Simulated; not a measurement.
## Zone-centre modes in SiO$_{2}$

Theory: DFT r2SCAN, scalar-relativistic, plane waves, PAW. Cutoff 500 eV, Γ-centred 6×6×6 k-points, Gaussian smearing of 0.05 eV. No spin polarisation.

The undisturbed cell (relaxed at this level; this form isn't the usual structure):

```
Si O
1.0
     3.97848    2.29698    2.61617
    -3.97848    2.29698    2.61617
     0.00000   -4.59395    2.61617
Si O
3 6
Direct
  0.71533 0.28467 0.50000
  0.50000 0.71533 0.28467
  0.28467 0.50000 0.71533
  0.30958 0.69042 0.50000
  0.50000 0.30958 0.69042
  0.69042 0.50000 0.30958
  0.00000 0.33396 0.66604
  0.66604 0.00000 0.33396
  0.33396 0.66604 0.00000
```

Harmonic modes by finite displacements of 0.02 Å, without the LO–TO term.

(1) At this geometry, is the structure stable against these modes?

(2) List the wavenumbers in cm⁻¹.

Results:

(1) Yes: no mode is imaginary beyond 10 cm⁻¹, and only the three translations lie near zero.

(2) 0, 0, 0, 44, 157, 157, 298, 298, 332, 355, 381, 381, 421, 421, 457, 588, 719, 719, 814, 814, 834, 1027, 1044, 1044, 1092, 1165, 1165.

Cost: 1 run of about 5.7 core-minutes, on AMD EPYC 9R45 (Zen 5) (shared hosts).